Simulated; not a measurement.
# VO2 (P-1): a series of runs

The runs below take VO2 through relaxation of cell and atoms, single point, with PBEsol+D4, PBE.

Program: an electronic-structure code. These are calculated values, not measurements. Logs are shortened: lines on timing, memory, paths and dates and some standing lists are left out, and cuts for length are marked.

## (1) Starting point

The typed cell holds 12 atoms: a = 2.933 Å, b = 7.360 Å, c = 7.415 Å, α = 88.48°, β = 80.02°, γ = 81.12°.

The cell comes from a database or a generator and needn't be the stable form of this composition.

## (2) Relaxation of cell and atoms, PBEsol+D4, collinear spin, ferromagnetic start

Contents of input.yaml:

```yaml
crystal:
  lattice:
    - [2.9329758316, 0.0, 0.0]
    - [1.1360450753, 7.2714389683, 0.0]
    - [1.2852847773, -0.0014234636, 7.3028941829]
  atoms:
    - { symbol: V, position: [0.332901, 0.818868, 0.481425], spin: 2.0 }
    - { symbol: V, position: [0.826388, 0.518521, 0.819471], spin: 2.0 }
    - { symbol: V, position: [0.173612, 0.481479, 0.180529], spin: 2.0 }
    - { symbol: V, position: [0.667099, 0.181132, 0.518575], spin: 2.0 }
    - { symbol: O, position: [0.214812, 0.63417, 0.94617] }
    - { symbol: O, position: [0.824, 0.946111, 0.366333] }
    - { symbol: O, position: [0.785188, 0.36583, 0.05383] }
    - { symbol: O, position: [0.176, 0.053889, 0.633667] }
    - { symbol: O, position: [0.130016, 0.296224, 0.380501] }
    - { symbol: O, position: [0.518604, 0.621017, 0.293706] }
    - { symbol: O, position: [0.481396, 0.378983, 0.706294] }
    - { symbol: O, position: [0.869984, 0.703776, 0.619499] }
hamiltonian:
  xc: pbesol
  pseudopotentials: { kind: paw }
  dispersion: d4
magnetization:
  spin_polarized: true
kpoints:
  mp_grid: { grid: [9, 4, 4] }
scf:
  occupations: { method: fermi_dirac, width: 0.05 }
output:
  forces: true
  stress: true
relax:
  f_tol: 0.01
  max_steps: 40
  cell: { stress_tol: 0.05 }
```

Potentials or basis: built-in PAW.

On the command line:

```bash
$ dft run input.yaml --threads 2 --pin off --max-ram 5120MiB --backend cpu --events-out ev --progress --plain --runs-dir out
```

The log of the run:

```text
Warning: RAYON_NUM_THREADS=2 ignored (pool sized by the plan → 2); use --threads N
Engine: dft, x86_64-unknown-linux-gnu
Pseudopotentials: kind: paw
Pseudopotential: V, paw, valence charge 13, recommended cutoff 420 eV (normal), V.paw
Pseudopotential: O, paw, valence charge 6, recommended cutoff 420 eV (normal), O.paw
Functional definition: PBEsol
  exchange = pbesol_x
  correlation = pbesol_c
Crystal: 12 atoms, lattice volume = 155.748 Å³
Basis set: ecut = 420 eV, 3039 PW (Γ), exchange–correlation on 40×100×100 points (8 copies of the dense FFT grid, shifted against one another)
Bands: 66, of which v1, the nominal top of the filled ones, is band 50 counted from 1 (49 counted from 0)
Symmetry: 2 space group operations
Space group: P-1 (ITA 2), of the structure as read, at distance tolerance 5.4e-5 Å
Magnetic group: BNS 2.4 (UNI 4), of the structure as read, at distance tolerance 5.4e-5 Å
k-points: 74 of 144
Non-local potential: V, projectors of the file, l = 0: 3, l = 1: 2, l = 2: 3, l = 3: 1
Non-local potential: O, projectors of the file, l = 0: 2, l = 1: 2, l = 2: 1
PAW form: soft (Blöchl's): semilocal exchange-correlation on the pseudo side does not see the compensation charge
PAW frozen core: V, regenerated for the run's functional, and the local potential with it (the file was generated under x = pbe(κ = 0.804, μ = 0.2195149727645171), c = pbe(β = 0.06672455060314922))
PAW frozen core: O, regenerated for the run's functional, and the local potential with it (the file was generated under x = pbe(κ = 0.804, μ = 0.2195149727645171), c = pbe(β = 0.06672455060314922))
PAW one-centre angular grid: V, 590 points (default); XC on 64 Gauss nodes
PAW one-centre angular grid: O, 110 points (default); XC on 64 Gauss nodes
Initial density: superposition of atomic densities (chi_scale 0.1, normalization cell, long waves kept (reshape's long-wave potential 0.23 eV rms))
Starting moments: Σ|m| = 8 μB on 4 of 12 sites
Initial wavefunctions: pseudopotential atomic-orbital guess
Functional: x = pbesol(κ = 0.804, μ = 0.12345679012345678), c = pbesol(β = 0.046)
SCF iter   1: F=—  HF=-16035.919246 eV  |F-HF|=—  |Δ(HF+E_count)|=         —  Δρ=4.23e-2 (↑3.23e-2 ↓4.23e-2)  dr2=3.99e0  dr2_m=1.25e0  M=4.000 μB ∫|m|=6.467 μB  β_m=0.30  ethr=3.10e-3  ⟨swp⟩=6.1  Hψ=34686  notcnv=0
Mixer restart at iter 1: flushing history
preconditioner: auto → none  [metal: Δε(μ)=0.001 eV  Ē_g=9.676 eV  σ=0.050 eV  W_gap=0.00  n_scr=40 (ndim 8)  ℏωp=24.5 eV  f_vac=0.166  D(μ)=6.48/eV (n_scr^D=60)  sad-step TF]
SCF iter   2: F=—  HF=-16036.071563 eV  |F-HF|=—  |Δ(HF+E_count)|=   1.52e-1  Δρ=3.23e-2 (↑2.39e-2 ↓3.23e-2)  dr2=3.06e0  dr2_m=6.63e-1  M=4.000 μB ∫|m|=6.289 μB  β_m=0.60  ethr=3.10e-3  ⟨swp⟩=1.6  Hψ=11725  notcnv=0  defer=104
SCF iter   3: F=—  HF=-16036.255170 eV  |F-HF|=—  |Δ(HF+E_count)|=   1.84e-1  Δρ=2.51e-2 (↑2.51e-2 ↓1.12e-2)  dr2=2.05e0  dr2_m=7.85e-2  M=4.000 μB ∫|m|=5.311 μB  β_m=0.51  ethr=3.06e-3  ⟨swp⟩=3.7  Hψ=20666  notcnv=0  defer=784
SCF iter   4: F=—  HF=-16036.153354 eV  |F-HF|=—  |Δ(HF+E_count)|=   1.02e-1  Δρ=7.56e-3 (↑4.51e-3 ↓7.56e-3)  dr2=1.05e-1  dr2_m=2.73e-2  M=4.000 μB ∫|m|=5.370 μB  β_m=0.55  ethr=2.05e-3  ⟨swp⟩=2.9  Hψ=18267  notcnv=0  defer=572
SCF iter   5: F=—  HF=-16036.181061 eV  |F-HF|=—  |Δ(HF+E_count)|=         —  Δρ=5.44e-3 (↑5.44e-3 ↓3.82e-3)  dr2=4.20e-2  dr2_m=2.34e-2  M=4.000 μB ∫|m|=5.068 μB  β_m=0.55  ethr=1.05e-4  ⟨swp⟩=2.0  Hψ=17047  notcnv=0  defer=572
Mixer restart at iter 5: flushing history
SCF iter   6: F=—  HF=-16036.182313 eV  |F-HF|=—  |Δ(HF+E_count)|=   1.25e-3  Δρ=3.37e-3 (↑3.14e-3 ↓3.37e-3)  dr2=3.94e-2  dr2_m=6.89e-3  M=4.000 μB ∫|m|=5.026 μB  β_m=0.49  ethr=4.20e-5  ⟨swp⟩=2.0  Hψ=16586  notcnv=0  defer=572
SCF iter   7: F=—  HF=-16036.184684 eV  |F-HF|=—  |Δ(HF+E_count)|=   2.37e-3  Δρ=2.36e-3 (↑2.36e-3 ↓1.75e-3)  dr2=1.18e-2  dr2_m=4.75e-3  M=4.000 μB ∫|m|=4.999 μB  β_m=0.53  ethr=3.94e-5  ⟨swp⟩=2.0  Hψ=16632  notcnv=0  defer=569
SCF iter   8: F=—  HF=-16036.188935 eV  |F-HF|=—  |Δ(HF+E_count)|=   4.25e-3  Δρ=6.10e-3 (↑6.10e-3 ↓1.25e-3)  dr2=1.49e-1  dr2_m=1.43e-2  M=4.000 μB ∫|m|=4.966 μB  β_m=0.33  ethr=1.18e-5  ⟨swp⟩=2.9  Hψ=20294  notcnv=0  defer=569  recentre
SCF iter   9: F=—  HF=-16036.185022 eV  |F-HF|=—  |Δ(HF+E_count)|=   3.91e-3  Δρ=6.92e-4 (↑6.92e-4 ↓4.29e-4)  dr2=8.68e-4  dr2_m=3.83e-4  M=4.000 μB ∫|m|=4.957 μB  β_m=0.35  ethr=1.18e-5  ⟨swp⟩=2.7  Hψ=17658  notcnv=0  defer=568
SCF iter  10: F=—  HF=-16036.185003 eV  |F-HF|=—  |Δ(HF+E_count)|=   1.92e-5  Δρ=1.69e-4 (↑1.69e-4 ↓1.31e-4)  dr2=3.18e-5  dr2_m=2.58e-5  M=4.000 μB ∫|m|=4.944 μB  β_m=0.45  ethr=8.68e-7  ⟨swp⟩=2.3  Hψ=13670  notcnv=0  defer=568
SCF iter  11: F=—  HF=-16036.184986 eV  |F-HF|=—  |Δ(HF+E_count)|=   1.69e-5  Δρ=7.19e-5 (↑7.19e-5 ↓4.16e-5)  dr2=2.66e-6  dr2_m=4.05e-6  M=4.000 μB ∫|m|=4.940 μB  β_m=0.53  ethr=3.18e-8  ⟨swp⟩=2.3  Hψ=15611  notcnv=0  defer=568
SCF iter  12: F=—  HF=-16036.184991 eV  |F-HF|=—  |Δ(HF+E_count)|=   4.70e-6  Δρ=1.62e-5 (↑1.62e-5 ↓1.47e-5)  dr2=7.41e-7  dr2_m=1.43e-7  M=4.000 μB ∫|m|=4.938 μB  β_m=0.49  ethr=2.66e-9  ⟨swp⟩=2.6  Hψ=20012  notcnv=0  defer=568
SCF iter  13: F=—  HF=-16036.184991 eV  |F-HF|=—  |Δ(HF+E_count)|=   8.19e-8  Δρ=5.72e-6 (↑5.72e-6 ↓5.50e-6)  dr2=5.65e-8  dr2_m=2.56e-8  M=4.000 μB ∫|m|=4.938 μB  β_m=0.53  ethr=7.41e-10  ⟨swp⟩=2.0  Hψ=14817  notcnv=0  defer=568
SCF iter  14: F=—  HF=-16036.184991 eV  |F-HF|=—  |Δ(HF+E_count)|=   1.57e-9  Δρ=5.51e-6 (↑5.51e-6 ↓1.75e-6)  dr2=1.12e-7  dr2_m=1.23e-8  M=4.000 μB ∫|m|=4.938 μB  β_m=0.57  ethr=5.65e-11  ⟨swp⟩=2.1  Hψ=15205  notcnv=0  defer=568
SCF iter  15: F=-16036.184991 eV  HF=-16036.184991 eV  |F-HF|=1.36e-8  |Δ(HF+E_count)|=   2.15e-9  Δρ=1.92e-6 (↑1.92e-6 ↓6.84e-7)  dr2=1.49e-8  dr2_m=1.38e-9  M=4.000 μB ∫|m|=4.938 μB  ethr=5.65e-11  ⟨swp⟩=2.0  Hψ=25219  notcnv=0
[... 211 lines left out ...]
SCF iter   8: F=—  HF=-16037.308666 eV  |F-HF|=—  |Δ(HF+E_count)|=    0.00e0  Δρ=4.46e-8 (↑4.46e-8 ↓3.71e-8)  dr2=7.39e-12  dr2_m=2.84e-13  M=4.000 μB ∫|m|=4.608 μB  β_m=0.49  ethr=1.00e-12  ⟨swp⟩=1.0  Hψ=9773  notcnv=0
SCF iter   9: F=-16037.308666 eV  HF=-16037.308666 eV  |F-HF|=1.06e-10  |Δ(HF+E_count)|=  1.46e-11  Δρ=1.68e-7 (↑1.68e-7 ↓5.29e-8)  dr2=1.12e-10  dr2_m=6.69e-12  M=4.000 μB ∫|m|=4.608 μB  ethr=1.00e-12  ⟨swp⟩=2.4  Hψ=24580  notcnv=0
SCF 13 converged in 9 iterations: F = -16037.308666 eV  dr2 = 1.12e-10
relax step  13: F+E_penalty+E_count = -16037.30866640 eV  Δ(F+E_penalty+E_count) = +2.927e-3 eV  max|allowed force component| = 9.397e-4 eV/Å  Δτ_max = 0.0000 Å  P = -0.029 GPa  Ω = 138.343 Å³  stress off target by 3.35e-2 GPa  SCF on the basis re-selected at this cell (its energy is not comparable with the rows above)  (9 SCF iters)
basis re-selected at this cell: Δ(F+E_penalty+E_count) = +2.927e-3 eV, ΔP = -0.027 GPa vs the last step (what re-selecting the basis moved, of the pressure what is left beyond the Pulay correction that the steps carried, after the strain that the cell walked since its last selection, with what the two solves' SCF thresholds leave and, on support functions, any second-order correction that the steps lacked; it is no measure of the basis error at this ecutwfc). This SCF's stress stands 3.35e-2 GPa from its target on what of the cell is left free (relax.cell.stress_tol is 5.00e-2 GPa) and its largest allowed force component is 9.40e-4 eV/Å (relax.f_tol is 1.00e-2 eV/Å): within both
SCF converged after 9 iterations
Magnetization: 3.9999 μB (51.9999 up, 48.0001 down)
Absolute magnetization: 4.6095 μB (∫|ρ↑−ρ↓|, with the PAW one-centre terms)
Spin contamination: 0.0536 ħ² per cell (⟨S²⟩ above its minimum at these occupations)
Per-site moments (μB) at R_I (Å): [(0.7629144340345877, 0.7507629862731102), (0.7629228941839006, 0.7507687401630813), (0.7629228941839011, 0.7507687401630818), (0.7629144340345877, 0.7507629862731106), (-0.005165922818437966, 0.7691214680478968), (-0.005164505994567693, 0.7691281487992544), (-0.005165922818437943, 0.7691214680478959), (-0.005164505994567708, 0.7691281487992551), (-0.05459583769731348, 0.7507687401630818), (-0.054602084405310634, 0.7507629862731102), (-0.054602084405310496, 0.7507629862731106), (-0.05459583769731324, 0.7507687401630813)]
Free energy (F): -16037.308666 eV
Harris-Foulkes:  -16037.308666 eV  (|F-HF|=1.06e-10)
Internal energy: -16037.277160 eV  (E = F + TS)
E sigma→0 (E₀):  -16037.292913 eV
Entropy (-TS):   -0.031506 eV (-2.626 meV/atom)
Fermi energy:    8.487055 eV
--- Per-component energies (eV) ---
  E_band       = -1153.855143
  E_kinetic    = 2741.315611
  E_local      = -11209.656862  (includes V_loc(G=0)·N_el)
  E_nonlocal   = 195.133492
  E_hartree    = 4791.192625
  E_xc         = -1099.801351
  E_vxc        = -1406.132816  (∫ρ·V_xc dr)
  E_paw        = -5553.811652  (= ΣΔE_a)
  E_vpaw       = -1056.920234  (= ΣTr[D̂ρ^β])
  E_aug_tail   = 0.020187  (compensation charges beyond the density's cutoff)
  E_ewald      = -5901.277081
  E_disp       = -1.273148  (pairwise vdW)
  E_core_change = 0.881020  (= ΣΔE_core)
  E_smearing   = -0.031506  (= −TS)
  E_closure    = -0.000000  (closes the sum)
  Σ components = -16037.308666   (vs F -16037.308666, Δ=0.00e0)
--- Forces (eV/Å), atoms counted from 1 ---
  atom   1  V      0.00011704    -0.00072896     0.00075101
  atom   2  V     -0.00000594    -0.00060438    -0.00093974
  atom   3  V      0.00000594     0.00060438     0.00093974
  atom   4  V     -0.00011704     0.00072896    -0.00075101
  atom   5  O      0.00000041     0.00014263    -0.00018254
  atom   6  O      0.00002472    -0.00019552    -0.00016017
  atom   7  O     -0.00000041    -0.00014263     0.00018254
  atom   8  O     -0.00002472     0.00019552     0.00016017
  atom   9  O      0.00004513    -0.00050506     0.00042798
  atom  10  O     -0.00001800    -0.00058384    -0.00054470
  atom  11  O      0.00001800     0.00058384     0.00054470
  atom  12  O     -0.00004513     0.00050506    -0.00042798
  max |Σ_I F_I| component: 1.08e-19 eV/Å
--- Stress (GPa, compression-positive) ---
       -0.026217       0.005021       0.002635
        0.005021      -0.030094       0.001846
        0.002636       0.001846      -0.030333
  P = ⅓ Tr σ = -0.0289 GPa (-0.289 kbar)
--- Relaxed structure (11 steps of the walk, 11 accepted, 2 SCFs on fresh bases) ---
  F+E_penalty+E_count = -16037.30866640 eV   max|allowed force component| = 9.397e-4 eV/Å   (the final SCF, on the basis selected at the relaxed cell)
  cell:  # Å, volume = 138.3434 Å³
    - [2.80211676600633, 0.06323707154778448, 0.03461778509241244]
    - [1.2421362015599602, 7.055337976254462, 0.01633305792769979]
    - [1.314104940022372, 0.029272319209533052, 7.041834042368944]
  atoms:
    - { symbol: V, position: [0.3614042639742347, 0.8167630016361178, 0.4603897203060954] }
    - { symbol: V, position: [0.8217743156629814, 0.5396685098853519, 0.8167763895492294] }
    - { symbol: V, position: [0.17822568433701927, 0.4603314901146482, 0.18322361045077043] }
    - { symbol: V, position: [0.6385957360257659, 0.18323699836388246, 0.5396102796939046] }
    - { symbol: O, position: [0.19935355482337513, 0.6439252200116432, 0.9574086052088544] }
    - { symbol: O, position: [0.8432926017228438, 0.9573164430273805, 0.35608177530494073] }
    - { symbol: O, position: [0.8006464451766253, 0.356074779988357, 0.042591394791145716] }
    - { symbol: O, position: [0.1567073982771568, 0.042683556972619566, 0.6439182246950591] }
    - { symbol: O, position: [0.1619061224895626, 0.2942079925756073, 0.3819911597880061] }
    - { symbol: O, position: [0.5439236458806639, 0.6179233063583469, 0.294283646187377] }
    - { symbol: O, position: [0.45607635411933645, 0.38207669364165325, 0.7057163538126234] }
    - { symbol: O, position: [0.8380938775104376, 0.705792007424393, 0.6180088402119942] }
```

It took 4.2 min on 2 threads of AMD EPYC 9B45 (Zen 5), shared host; peak memory 1.3 GiB.

Results:

```yaml
Free_energy: -16037.3087 eV
Relaxed_volume: 11.53 Å³/atom
Relaxed_cell: a = 2.803 Å, b = 7.164 Å, c = 7.163 Å, α = 87.82°, β = 78.72°, γ = 78.72°
Space_group_after_relaxing_to_0.05_Å: I4/m (No. 87)
Energy_gained_by_relaxing: 93.6 meV/atom
Ionic_steps: 13
Pressure_after_relaxing: 0.0 GPa
Net_moment: 4.00 μB per cell
Absolute_moment: 4.61 μB per cell
Site_moments: V +0.76; O -0.01, -0.05 μB
```

The path:
```csv
step,energy change (eV),largest force (eV/Å),volume (Å³)
1,0.0000,0.9889,155.75
2,-0.7272,0.6947,145.90
3,-1.0220,0.4716,136.56
4,-1.0223,1.0634,139.03
5,-1.0343,0.6798,138.63
6,-1.1506,0.0972,139.91
7,-1.1609,0.0251,139.17
8,-1.1620,0.0152,138.97
9,-1.1619,0.0045,139.00
10,-1.1223,0.0042,139.00
11,-1.1267,0.0120,138.32
12,-1.1266,0.0011,138.34
13,-1.1237,0.0011,138.34
```

Final structure:
```
CELL_PARAMETERS angstrom
2.80212 0.06324 0.03462
1.24214 7.05534 0.01633
1.31410 0.02927 7.04183
ATOMIC_POSITIONS crystal
V 0.36140 0.81676 0.46039
V 0.82177 0.53967 0.81678
V 0.17823 0.46033 0.18322
V 0.63860 0.18324 0.53961
O 0.19935 0.64393 0.95741
O 0.84329 0.95732 0.35608
O 0.80065 0.35607 0.04259
O 0.15671 0.04268 0.64392
O 0.16191 0.29421 0.38199
O 0.54392 0.61792 0.29428
O 0.45608 0.38208 0.70572
O 0.83809 0.70579 0.61801
```

Caveat: the plane-wave basis is chosen anew once the cell has moved, so the energies of steps on either side of that aren't comparable; the pressure holds a Pulay correction of +0.8 GPa for the finite cutoff; the PAW data sets come from PBE, with cores solved anew for the run's functional, which leaves a small shift of forces and pressure.

## (3) Single point, PBE, collinear spin, ferromagnetic start

input.yaml: that of step 2 with these lines changed.

```diff
@@ -19,5 +19,4 @@
 hamiltonian:
-  xc: pbesol
+  xc: pbe
   pseudopotentials: { kind: paw }
-  dispersion: d4
 magnetization:
@@ -25,3 +24,3 @@
 kpoints:
-  mp_grid: { grid: [9, 4, 4] }
+  mp_grid: { grid: [16, 7, 7] }
 scf:
@@ -31,5 +30,2 @@
   stress: true
-relax:
-  f_tol: 0.01
-  max_steps: 40
-  cell: { stress_tol: 0.05 }
+  eigenvalues: true
```

Potentials or basis: built-in PAW.

On the command line:

```bash
$ dft run input.yaml --threads 2 --pin off --max-ram 5120MiB --backend cpu --events-out ev --progress --plain --runs-dir out
```

Wall time 2.5 min (2 threads of AMD EPYC 9B45 (Zen 5), shared host); peak memory 4 GiB.

Results (log left out):

```
Free energy            : -16196.5405 eV
Pressure               : -7.0 GPa
Largest force          : 0.680 eV/Å
Band gap on the k mesh : none (metal or under the smearing width)
Net moment             : 4.00 μB per cell
Absolute moment        : 4.97 μB per cell
Site moments           : V +0.83, +0.82; O -0.03, -0.08 μB
```

Forces in eV/Å, atoms in the order of the input:
```
V   -0.128 -0.073 -0.478
V   -0.220  0.496 -0.147
V    0.220 -0.496  0.147
V    0.128  0.073  0.478
O    0.414 -0.535  0.069
O    0.393  0.067  0.535
O   -0.414  0.535 -0.069
O   -0.393 -0.067 -0.535
O    0.190  0.328 -0.372
O    0.146  0.325  0.292
O   -0.146 -0.325 -0.292
O   -0.190 -0.328  0.372
```

Stress tensor (GPa, compression positive):
```
-8.82  3.05  0.80
 3.05 -5.99  0.08
 0.80  0.08 -6.18
```

Levels at points of the mesh, in eV from the Fermi level:
Spin up:
| k point | band 48 | band 49 | band 50 | band 51 | band 52 | band 53 | band 54 | band 55 | band 56 | band 57 |
| --- | --- | --- | --- | --- | --- | --- | --- | --- | --- | --- |
| (0.00, 0.00, 0.00) | -2.14 | -0.39 | -0.25 | -0.20 | -0.20 | -0.06 | 0.07 | 0.07 | 0.13 | 0.63 |
| (-0.50, 0.00, 0.00) | -2.68 | -0.46 | -0.38 | -0.32 | -0.22 | 0.37 | 0.39 | 0.43 | 0.45 | 0.57 |
Spin down:
```
            k point  band 45  band 46  band 47  band 48  band 49  band 50  band 51  band 52
 (0.00, 0.00, 0.00)    -2.40    -2.33    -2.21    -2.18     0.56     0.81     0.81     0.88
(-0.50, 0.00, 0.00)    -2.87    -2.85    -2.73    -2.73     0.78     0.90     1.04     1.13
```

Caveat: the pressure holds a Pulay correction of +0.6 GPa for the finite cutoff; semilocal functionals often make such compounds metallic where correlation or magnetic order opens a gap, which also shifts bond lengths. With open d or f shells a metallic result of PBE can be an artefact of self-interaction; +U or a hybrid may open a gap.
